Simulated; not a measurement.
**MnI2 under changes of volume**

One of the cells (34.071 Å³/atom); the others are scaled copies at fixed shape and fractional positions:

```xyz
3
Lattice="4.1600 0.0000 0.0000 -2.0800 3.6027 0.0000 0.0000 0.0000 6.8200" Properties=species:S:1:pos:R:3 pbc="T T T"
I     2.0800    1.2009    5.1150
I     0.0000    2.4018    1.7050
Mn    0.0000    0.0000    0.0000
```

| Quantity | Value |
| --- | --- |
| Program | unnamed code |
| Functional | PBE |
| Potentials or basis | built-in PAW |
| Cutoff | 420 eV (not typed: the program's choice for these potentials) |
| k mesh | 7 × 7 × 4 |
| Occupations | fermi-dirac, width 0.05 eV |
| Spin | collinear spin, ferromagnetic start |
| Starting moments | [0.0, 0.0, 4.0] μB |

```tsv
volume (Å³/atom)	energy over the lowest point (meV/atom)	pressure (GPa)	gap on the mesh (eV)	largest force (eV/Å)
32.026	7.57	1.7	0.96	0.102
32.708	2.20	0.9	1.03	0.203
33.389	0.00	0.2	1.11	0.297
34.071	0.66	-0.5	1.17	0.383
34.752	?	?	?	?
35.433	9.35	-1.5	1.29	0.536
36.115	16.87	-2.0	1.34	0.604
```

Question: What does the run at 34.752 Å³/atom give?

Answer: Energy over the lowest point 3.87 meV/atom; pressure -1.0 GPa; gap on the mesh 1.23 eV; largest force 0.463 eV/Å.

Worked out: A Birch-Murnaghan fit of order 3 (a polynomial in V^(-2/3)) to the other rows has its minimum at 33.56 Å³/atom with B0 = V·E''(V) = 32 GPa and B' = 4.5 at fixed shape and positions, which overstates the stiffness. It gives 3.87 meV/atom at 34.752 Å³/atom, against the run's 3.87, and -dE/dV = -1.0 GPa, against -1.0. A parabola through the other rows of the gap, of slope 2.99 eV per unit of ln V there, gives 1.23 eV, against the run's 1.23.

Energies are extrapolated to zero smearing.

Caveats: odd divisions of the mesh miss points on the zone boundary, where band edges often lie, so the gap on the mesh can be too wide; spin-orbit coupling is left out, which moves the levels of the heavy elements; the cell's inner coordinates are idealised or old, which leaves forces on the atoms; this functional lacks dispersion, which binds the layers, so the pressure and a relaxed spacing across them are unreliable.

A mesh can miss the band edges.

Time and hardware: 7 timed runs behind this (PBE single point; inputs of 3 atoms) took 6.7 to 8.8 s of wall time each (median 7.4 s), on 2 threads of Intel Xeon at 2.7 GHz. Launch command: `dft run input.yaml --threads 2 --pin off --max-ram 5120MiB --backend cpu --events-out ev --progress --plain --runs-dir out`. The hosts were shared with other jobs. The program was a development build.
